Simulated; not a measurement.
# TiSe2: equation of state

One table from this session's results is given with a row withheld; the runs are named, their logs left out.

A COD entry behind a cell of this session may itself be a prediction, so a difference from it is no test against experiment.

Program: an electronic-structure code. Level of theory: DFT PBEsol, scalar-relativistic. These are calculated values, not measurements.

**The system as given**

The structure is trigonal, space group P-3m1 (No. 164). The conventional cell has a = 3.536 Å, b = 3.536 Å, c = 6.004 Å, α = 90.00°, β = 90.00°, γ = 120.00°. Around Ti (site symmetry -3m) lie 6 Se at 2.55 Å. Se (site symmetry 3m) is surrounded by 3 Ti at 2.55 Å.

As a file:

```cif
data_structure
_symmetry_space_group_name_H-M 'P 1'
_symmetry_Int_Tables_number 1
_cell_length_a 3.5360
_cell_length_b 3.5360
_cell_length_c 6.0040
_cell_angle_alpha 90.000
_cell_angle_beta 90.000
_cell_angle_gamma 120.000
_cell_volume 65.01
loop_
_atom_site_label
_atom_site_type_symbol
_atom_site_fract_x
_atom_site_fract_y
_atom_site_fract_z
_atom_site_occupancy
Ti1 Ti 0.00000 0.00000 0.00000 1
Se1 Se 0.33333 0.66667 0.25520 1
Se2 Se 0.66667 0.33333 0.74480 1
```

Atoms are numbered in the order of the input: Ti1, Se2, Se3.

The first run:

File input.yaml:

```yaml
crystal:
  lattice:
    - [3.4882121401, 0.0, 0.0]
    - [-1.7441060701, 3.0208803272, 0.0]
    - [0.0, 0.0, 5.9228549177]
  atoms:
    - { symbol: Ti, position: [0.0, 0.0, 0.0] }
    - { symbol: Se, position: [0.3333333333, 0.6666666667, 0.2552] }
    - { symbol: Se, position: [0.6666666667, 0.3333333333, 0.7448] }
kpoints:
  mp_grid: { grid: [12, 12, 6] }
  band_path:
    path:
      - [0.0, 0.0, 0.0]
      - [0.5, 0.0, 0.0]
      - [0.3333333333, 0.3333333333, 0.0]
      - [0.0, 0.0, 0.0]
      - [0.0, 0.0, 0.5]
      - [0.5, 0.0, 0.5]
      - [0.3333333333, 0.3333333333, 0.5]
      - [0.0, 0.0, 0.5]
      - [0.5, 0.0, 0.5]
    npoints: 5
scf:
  occupations: { method: fermi_dirac, width: 0.03 }
hamiltonian:
  xc: pbesol
  pseudopotentials: { kind: all_electron, lapw: { basis_error: 0.001 } }
output:
  forces: true
  stress: true
  eigenvalues: true
```

The run is started by

```
> dft run input.yaml --threads 1 --pin off --max-ram 6144MiB --backend cpu --events-out ev --progress --plain --runs-dir out
```

Steps of the session up to this table: Volume × 0.96, LAPW; Volume × 0.96, PAW; Volume × 0.96, crystal datasets; Volume × 0.99, LAPW; Volume × 0.99, PAW; Volume × 0.99, crystal datasets; Volume × 1.02, LAPW; Volume × 1.02, PAW; Volume × 1.02, crystal datasets; Volume × 1.06, LAPW; Volume × 1.06, PAW; Volume × 1.06, crystal datasets.

One table of the session follows, with a row left open; its other results are not shown here.

It belongs to the step «Fits». 

```
          method  volume (Å³/atom)  pressure (GPa)  largest force (eV/Å)
            LAPW            20.804            1.21                 0.323
            LAPW            21.454           -1.48                 0.002
            LAPW            22.104           -3.77                 0.293
            LAPW            22.971           -6.31                 0.635
             PAW            20.804            1.21                 0.323
             PAW            21.454           -1.48                 0.002
             PAW            22.104           -3.77                 0.293
             PAW            22.971           -6.31                 0.635
crystal datasets            20.804               ?                     ?
crystal datasets            21.454           -1.48                 0.002
crystal datasets            22.104           -3.77                 0.293
crystal datasets            22.971           -6.31                 0.635
```

Estimate the missing values for crystal datasets, 20.804.

The run gave: pressure (GPa): 1.20; largest force (eV/Å): 0.323. In the column «pressure (GPa)» it lies between crystal datasets, 21.454 (-1.48) and LAPW, 20.804 (1.21).

Limits of these values: Shape and positions are held, so a fully relaxed modulus can be lower. Warnings in the runs' records: crystal datasets made.

Time and hardware: 12 timed runs behind this (inputs of 3 atoms) needed 11 to 68 s of wall time each (median 24 s), on one thread of Arm Neoverse V1. The hosts were shared with other jobs. The program was a development build.
